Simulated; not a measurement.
**Single run: Te**

Launch command:

```bash
dft run input.yaml --threads 1 --pin off --max-ram 2560MiB --backend cpu --events-out ev --progress --plain --runs-dir out
```

The input file (plane waves):

```yaml
crystal:
  lattice:
    - [0.0, 4.725432, 0.0]
    - [4.21895, -2.362716, 0.0]
    - [-0.129983, 0.0, -3.943191]
  atoms:
    - { symbol: Te, position: [0.324, 0.648, 0.325] }
    - { symbol: Te, position: [0.676, 0.352, 0.675] }
    - { symbol: Te, position: [0.0, 0.0, 0.0] }
  symmetry: { tolerance: 0.0003 }
kpoints:
  mp_grid: { grid: [5, 5, 5], shift: [0, 0, 0] }
magnetization:
  spin_polarized: false
scf:
  occupations: { method: fermi_dirac, width: 0.2 }
  n_extra_bands: 32
hamiltonian:
  pseudopotentials: { kind: paw }
  xc: pbe
basis:
  ecutwfc: "250 eV"
output:
  forces: true
  stress: true
  eigenvalues: true
  write_density: true
  write_potential: true
  elf: true
  volumetric_format: npy
```

Origin of the cell: a database entry, scaled a little.

Output (shortened):

```
Warning: basis.ecutwfc = 250 eV is below the records' recommended 420 eV, and the density's cutoff is lower with it unless basis.ecutrho_ratio is high enough to keep the records' density cuto […]
scf.n_extra_bands = 32 over 24 filled bands (N_el = 48.0): the run solves 56 bands
Pseudopotentials: kind: paw
Pseudopotential: Te, paw, valence charge 16, recommended cutoff 420 eV (normal), Te.paw
Functional definition: PBE
  exchange = pbe_x(kappa = kappa, mu = beta*pi^2/3)
  correlation = pbe_c(beta = beta)
Crystal: 3 atoms, lattice volume = 78.613 Å³
Basis set: ecut = 250 eV, 683 PW (Γ), exchange–correlation on 50×50×48 points (8 copies of the dense FFT grid, shifted against one another)
Bands: 56, of which v1, the nominal top of the filled ones, is band 24 counted from 1 (23 counted from 0)
Symmetry: 4 space group operations
Space group: C2/m (ITA 12), of the structure as read, at distance tolerance 1.3e-3 Å
[… 3 lines left out …]
Initial density: superposition of atomic densities (neutral atoms: chi_scale 0, normalization atom), corrected by the library's trained network
Functional: x = pbe(κ = 0.804, μ = 0.219515), c = pbe(β = 0.066725)
SCF iter   1: F=—  HF=-20936.762909 eV  Δρ=1.26e-2  dr2=4.98e-2  defer=532
SCF iter   2: F=—  HF=-20936.698278 eV  Δρ=5.49e-3  dr2=7.76e-3  defer=568
SCF iter   3: F=—  HF=-20936.692710 eV  Δρ=1.11e-3  dr2=4.89e-4  defer=568
SCF iter   4: F=—  HF=-20936.692747 eV  Δρ=1.08e-4  dr2=8.29e-6  defer=568
SCF iter   5: F=—  HF=-20936.692767 eV  Δρ=2.96e-5  dr2=1.02e-6  defer=568
SCF iter   6: F=-20936.692767 eV  HF=-20936.692767 eV  Δρ=6.55e-6  dr2=6.68e-8
SCF 1 converged in 6 iterations: F = -20936.692767 eV  dr2 = 6.68e-8
SCF converged after 6 iterations
Free energy (F): -20936.692767 eV
Harris-Foulkes:  -20936.692767 eV  (|F-HF|=2.08e-8)
Internal energy: -20936.489241 eV  (E = F + TS)
E sigma→0 (E₀):  -20936.591004 eV
Entropy (-TS):   -0.203525 eV (-67.842 meV/atom)
[… 15 lines left out …]
  Σ components = -20936.692767   (vs F -20936.692767, Δ=0.00e0)
--- Forces (eV/Å), atoms counted from 1 ---
  atom   1  Te     0.488456     0.000000    -0.242205
  atom   2  Te    -0.488456     0.000000     0.242205
  atom   3  Te     0.000000     0.000000     0.000000
  max |Σ_I F_I| component: 0.00e0 eV/Å
--- Stress (GPa, compression-positive) ---
       10.426590       0.000000      -0.979698
        0.000000      10.926028       0.000000
       -0.979698       0.000000      11.554306
  P = ⅓ Tr σ = 10.9690 GPa (109.690 kbar)
```

Caveats: no spin-orbit coupling, though heavy elements are present; settings drawn outside the advised range, so the result may not be the system's; the cutoff lies below the datasets' advice; the k mesh is coarse if the cell is a metal; wide smearing.

It ran for 4.8 s on 1 thread of Arm Neoverse V2 (shared host), peak memory 0.4 GiB, from the program's own first density.
